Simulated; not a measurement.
# MgF2: stress in a strained cell, part 2 of 2

Aim: deform MgF2 (equal xx and yy strain of +1 %) and compute stress, forces and field gradients with LAPW, PAW and all-electron datasets made for the crystal.

DFT PBE; a database cell (COD). «Crystal datasets» are all-electron PAW datasets made for this crystal. The steps go on from the part before.

## Step 5: All-electron PAW on datasets made for the crystal

Contents of input.yaml:

```yaml
crystal:
  lattice:
    - [4.667513, 0.0, 0.0]
    - [0.0, 4.667513, 0.0]
    - [0.0, 0.0, 3.0159]
  atoms:
    - { symbol: Mg, position: [0.0, 0.0, 0.0] }
    - { symbol: Mg, position: [0.5, 0.5, 0.5] }
    - { symbol: F, position: [0.3028, 0.3028, 0.0] }
    - { symbol: F, position: [0.1972, 0.8028, 0.5] }
    - { symbol: F, position: [0.6972, 0.6972, 0.0] }
    - { symbol: F, position: [0.8028, 0.1972, 0.5] }
kpoints:
  mp_grid: { grid: [5, 5, 7] }
scf:
  occupations: { method: fermi_dirac, width: 0.02 }
hamiltonian:
  xc: pbe
  pseudopotentials: { kind: all_electron, datasets: crystal }
output:
  forces: true
  stress: true
  eigenvalues: true
  efg: { contact_densities: true }
```

On the command line:

```bash
$ dft run input.yaml --threads 2 --pin off --max-ram 6144MiB --backend cpu --events-out ev --progress --plain --runs-dir out
```

Log:

```text
hamiltonian.pseudopotentials.datasets: crystal makes datasets for this crystal and solves the spheres of its atoms anew in each pass: cutoff 380.0 eV, the density's 1900.0 eV; for an error of 0.50 meV an atom under PBE, 3.0 meV for the cell; an energy difference from a run of another recipe may be off by several times the error for the cell, under r2SCAN by more, where some 0.1 meV an atom stays at smaller errors; F in spheres of 0.984 Å, 7 of its electrons in bands; Mg in spheres of 1.005 Å, 10 of its electrons in bands
Engine: dft
Pseudopotentials: kind: all_electron
Pseudopotential: Mg, paw, valence charge 10, recommended cutoff 380 eV (normal), Koelling and Harmon's equation, gaussian nucleus
Pseudopotential: F, paw, valence charge 7, recommended cutoff 380 eV (normal), Koelling and Harmon's equation, gaussian nucleus
Functional definition: PBE
  parameter kappa = 0.804
  parameter beta = 0.06672455060314922
  exchange = pbe_x(kappa = kappa, mu = beta*pi^2/3)
  correlation = pbe_c(beta = beta)
Crystal: 6 atoms, lattice volume = 65.703 Å³
Basis set: ecut = 380 eV, 1105 PW (Γ), exchange–correlation on 72×72×48 points (8 copies of the dense FFT grid, shifted against one another)
Bands: 30, of which v1, the nominal top of the filled ones, is band 24 counted from 1 (23 counted from 0)
Symmetry: 16 space group operations
Space group: P42/mnm (ITA 136), of the structure as read, at distance tolerance 4.0e-5 Å
k-points: 24 of 175
Non-local potential: Mg, projectors of the file, l = 0: 2, l = 1: 2
Non-local potential: F, projectors of the file, l = 0: 2, l = 1: 2
PAW form: soft (Blöchl's): semilocal exchange-correlation on the pseudo side does not see the compensation charge
PAW one-centre angular grid: Mg, 110 points (default); XC on its mesh's 1911 points in the sphere
PAW one-centre angular grid: F, 110 points (default); XC on its mesh's 1925 points in the sphere
Initial density: superposition of atomic densities (neutral atoms: chi_scale 0, normalization atom)
Initial wavefunctions: pseudopotential atomic-orbital guess
Functional: x = pbe(κ = 0.804, μ = 0.2195149727645171), c = pbe(β = 0.06672455060314922)
iter 1 solved again at ethr=1.79e-2 eV; its pass at ethr=1.00e-1 eV (dr2=8.59e0 eV) is discarded
SCF iter   1: F=—  HF=-21790.312543 eV  |F-HF|=—  |Δ(HF+E_count)|=         —  Δρ=1.25e-1  dr2=8.59e0  ethr=1.79e-2  ⟨swp⟩=2.7  Hψ=3587  notcnv=0
preconditioner: auto → Resta (q_TF=auto, 2.589 Å⁻¹)  ε∞=2.5  [insulator: Δε(μ)=8.659 eV  Ē_g=20.969 eV  σ=0.020 eV  W_gap=1.00  n_scr=18 (ndim 8)  ℏωp=25.9 eV  f_vac=0.000  D(μ)=0.00/eV (n_scr^D=0)  ε∞_Penn≈2.5]
iter 2 solved again at ethr=7.05e-4 eV; its pass at ethr=1.79e-2 eV (dr2=3.39e-1 eV) is discarded
SCF iter   2: F=—  HF=-21787.926213 eV  |F-HF|=—  |Δ(HF+E_count)|=    2.39e0  Δρ=3.12e-2  dr2=3.38e-1  ethr=7.05e-4  ⟨swp⟩=3.2  Hψ=3296  notcnv=0  defer=9
SCF iter   3: F=—  HF=-21787.882203 eV  |F-HF|=—  |Δ(HF+E_count)|=   4.40e-2  Δρ=1.70e-2  dr2=1.66e-1  ethr=7.04e-4  ⟨swp⟩=2.4  Hψ=1453  notcnv=0  defer=5
SCF iter   4: F=—  HF=-21787.905518 eV  |F-HF|=—  |Δ(HF+E_count)|=   2.33e-2  Δρ=3.95e-3  dr2=3.73e-3  ethr=3.47e-4  ⟨swp⟩=3.5  Hψ=1886  notcnv=0  defer=5
SCF iter   5: F=—  HF=-21787.913327 eV  |F-HF|=—  |Δ(HF+E_count)|=   7.81e-3  Δρ=3.90e-4  dr2=3.89e-5  ethr=7.76e-6  ⟨swp⟩=3.8  Hψ=1832  notcnv=0  defer=4
SCF iter   6: F=—  HF=-21787.913411 eV  |F-HF|=—  |Δ(HF+E_count)|=   8.38e-5  Δρ=3.21e-4  dr2=3.67e-5  ethr=8.11e-8  ⟨swp⟩=4.2  Hψ=2256  notcnv=0  defer=4
SCF iter   7: F=—  HF=-21787.913419 eV  |F-HF|=—  |Δ(HF+E_count)|=   8.04e-6  Δρ=8.79e-5  dr2=3.64e-6  ethr=7.64e-8  ⟨swp⟩=3.0  Hψ=1587  notcnv=0
SCF iter   8: F=—  HF=-21787.913423 eV  |F-HF|=—  |Δ(HF+E_count)|=   3.92e-6  Δρ=1.78e-5  dr2=1.66e-7  ethr=7.59e-9  ⟨swp⟩=3.0  Hψ=1687  notcnv=0
SCF iter   9: F=-21787.913423 eV  HF=-21787.913423 eV  |F-HF|=3.76e-9  |Δ(HF+E_count)|=   1.52e-8  Δρ=3.46e-6  dr2=5.88e-9  ethr=3.46e-10  ⟨swp⟩=3.0  Hψ=1457  notcnv=0
SCF 1 converged in 9 iterations: F = -21787.913421 eV  dr2 = 5.88e-9
  Residual-converged pass: ⟨swp⟩=3.0  Hψ=1587  notcnv=0  max |occ|·‖R‖ = 6.3e-6 eV (tolerance 6.7e-6 eV)  dr2=5.81e-9  dr2_onsite=4.30e-9  max |Δocc| = 0.0e0
SCF converged after 9 iterations
Free energy (F): -21787.913421 eV
Harris-Foulkes:  -21787.913421 eV  (|F-HF|=3.76e-9)
Internal energy: -21787.913421 eV  (E = F + TS)
E sigma→0 (E₀):  -21787.913421 eV
Past the cutoff: the bands carry plane waves up to 1.75 times it, of which those up to 1.5 times it add -0.000220 eV an atom, each by itself; the spheres take 0.000277 eV an atom off the energy for waves past 1.75 times it
By the cutoff:   a pressure is off by up to 0.009 GPa (1.2 times the spheres' own share and the shells' term, over an atom's volume, and 0.004 GPa: a bound that held against runs at twice the plane waves)
Past the cutoffs: a stress includes 0.0026 GPa for waves and charges beyond them, in addition to the slope of what the spheres take
In the spheres:  the bands' charges fall short by 2.2e-7 e at most (sound up to 1e-3)
Fermi energy:    5.752177 eV
--- Per-component energies (eV) ---
  The terms above E_closure are by the made datasets' own strengths, without shells solved beside the bands.
--- Forces (eV/Å), atoms counted from 1 ---
  atom   1  Mg     0.00000000    -0.00000000     0.00000000
  atom   2  Mg    -0.00000000     0.00000000     0.00000000
  atom   3  F     -0.02825393    -0.02825393     0.00000000
  atom   4  F      0.02825393    -0.02825393     0.00000000
  atom   5  F      0.02825393     0.02825393     0.00000000
  atom   6  F     -0.02825393     0.02825393     0.00000000
  max |Σ_I F_I| component: 1.39e-17 eV/Å
--- Stress (GPa, compression-positive) ---
        3.103556       0.000000       0.000000
        0.000000       3.103556       0.000000
        0.000000       0.000000       6.020854
  P = ⅓ Tr σ = 4.0760 GPa (40.760 kbar)
--- PAW observables at the nuclei: V_zz in 10²¹ V/m², potentials from the cell's mean, atoms counted from 1 ---
  atom   1  Mg V_zz =    -0.498333   η = 0.9269   by run symmetry: allowed
            electrostatic potential = -1100.404182 V   contact ρ = 7799.821500 e/Å³
  atom   2  Mg V_zz =    -0.498333   η = 0.9269   by run symmetry: allowed
            electrostatic potential = -1100.404182 V   contact ρ = 7799.821500 e/Å³
  atom   3  F  V_zz =    -4.951710   η = 0.4334   by run symmetry: allowed
            electrostatic potential = -736.110891 V   contact ρ = 3126.498866 e/Å³
  atom   4  F  V_zz =    -4.951710   η = 0.4334   by run symmetry: allowed
            electrostatic potential = -736.110891 V   contact ρ = 3126.498866 e/Å³
  atom   5  F  V_zz =    -4.951710   η = 0.4334   by run symmetry: allowed
            electrostatic potential = -736.110891 V   contact ρ = 3126.498866 e/Å³
  atom   6  F  V_zz =    -4.951710   η = 0.4334   by run symmetry: allowed
            electrostatic potential = -736.110891 V   contact ρ = 3126.498866 e/Å³
--- Band table (eV; the first three rows and the last of 24) ---
  k-point 0: bands = ["-68.6560", "-68.6551", "-35.4331", "-35.4331", "-35.4114", "-35.4114", "-35.4082", "-35.4050", "-18.5133", "-17.7169", "-17.7169", "-17.6453", "-1.8601", "-0.2784", "0.0876", "0.0876", "0.3521", "0.4089", "1.0255", "1.0255", "1.5030", "1.8640", "1.8640", "2.1997", "9.3036", "14.4817", "14.4817"]
  k-point 1: bands = ["-68.6554", "-68.6547", "-35.4306", "-35.4306", "-35.4173", "-35.4145", "-35.4111", "-35.4111", "-18.4369", "-17.7039", "-17.7039", "-17.6501", "-1.7275", "-0.1391", "0.1527", "0.1527", "0.2003", "0.2839", "0.8369", "0.8369", "1.1195", "1.7987", "1.7987", "2.1060", "9.9112", "14.9426", "14.9426"]
  k-point 2: bands = ["-68.6542", "-68.6537", "-35.4376", "-35.4358", "-35.4247", "-35.4247", "-35.4109", "-35.4109", "-18.2384", "-17.6863", "-17.6746", "-17.6746", "-1.3769", "-0.1967", "0.0154", "0.2143", "0.2143", "0.2474", "0.3957", "0.5625", "0.5625", "1.6171", "1.6171", "1.8210", "11.3762", "16.0319", "16.0319"]
  k-point 23: bands = ["-68.6530", "-68.6530", "-35.4537", "-35.4533", "-35.4192", "-35.4190", "-35.4116", "-35.4114", "-17.8651", "-17.8410", "-17.6924", "-17.6868", "-1.4332", "-1.3787", "-0.6919", "-0.6855", "0.3945", "0.6900", "0.7650", "0.9870", "1.4988", "1.5551", "1.6549", "1.6929", "14.6425", "15.3775", "15.4856"]
```

It took 4.3 s on 2 threads of Intel Xeon 6975P-C (Granite Rapids), shared host; peak memory 0.63 GiB.

Result: pressure 4.08 GPa; gap on the k mesh 7.10 eV (an odd mesh misses the zone boundary); largest force 0.040 eV/Å; Vzz Mg1 -0.50 (η = 0.93), F3 -4.95 (η = 0.43) (10²¹ V/m²).

## Step 6: Side by side

Stress (GPa, compression positive):

| method | xx | yy | zz | yz | xz | xy |
| --- | --- | --- | --- | --- | --- | --- |
| LAPW | 3.11 | 3.11 | 6.02 | 0.00 | 0.00 | 0.00 |
| PAW | 3.07 | 3.07 | 6.00 | 0.00 | 0.00 | 0.00 |
| crystal datasets | 3.10 | 3.10 | 6.02 | 0.00 | 0.00 | 0.00 |

Forces (eV/Å):

| atom | LAPW x | LAPW y | LAPW z | PAW x | PAW y | PAW z | crystal datasets x | crystal datasets y | crystal datasets z |
| --- | --- | --- | --- | --- | --- | --- | --- | --- | --- |
| Mg1 | 0.000 | 0.000 | 0.000 | 0.000 | 0.000 | 0.000 | 0.000 | 0.000 | 0.000 |
| Mg2 | 0.000 | 0.000 | 0.000 | 0.000 | 0.000 | 0.000 | 0.000 | 0.000 | 0.000 |
| F3 | -0.028 | -0.028 | 0.000 | -0.026 | -0.026 | 0.000 | -0.028 | -0.028 | 0.000 |
| F4 | 0.028 | -0.028 | 0.000 | 0.026 | -0.026 | 0.000 | 0.028 | -0.028 | 0.000 |
| F5 | 0.028 | 0.028 | 0.000 | 0.026 | 0.026 | 0.000 | 0.028 | 0.028 | 0.000 |
| F6 | -0.028 | 0.028 | 0.000 | -0.026 | 0.026 | 0.000 | -0.028 | 0.028 | 0.000 |

| method | pressure (GPa) | gap on the k mesh (eV) | largest force (eV/Å) | Vzz Mg1 (10²¹ V/m²) | Vzz F3 (10²¹ V/m²) | SCF cycles, all passes |
| --- | --- | --- | --- | --- | --- | --- |
| LAPW | 4.08 | 7.10 | 0.040 | – | – | 8 |
| PAW | 4.05 | 7.12 | 0.037 | -0.49 | -4.99 | 6 |
| crystal datasets | 4.08 | 7.10 | 0.040 | -0.50 | -4.95 | 9 |

## Step 7: Outcome

What follows sums up all 2 parts.

```
                                 quantity                                           value
                                 pressure  LAPW 4.08, PAW 4.05, crystal datasets 4.08 GPa
largest shear or deviatoric stress (LAPW)                                        1.94 GPa
```

**Reading.** The largest part of the stress beyond the pressure is 1.94 GPa in size, in the zz component; the atoms are carried along and not relaxed. No run of the undeformed cell stands beside it, so the pressure holds what the given cell had before the change. PAW: stress within 0.04 GPa of LAPW, forces within 2 meV/Å. Crystal datasets: stress within 0.01 GPa of LAPW, forces within 1 meV/Å.
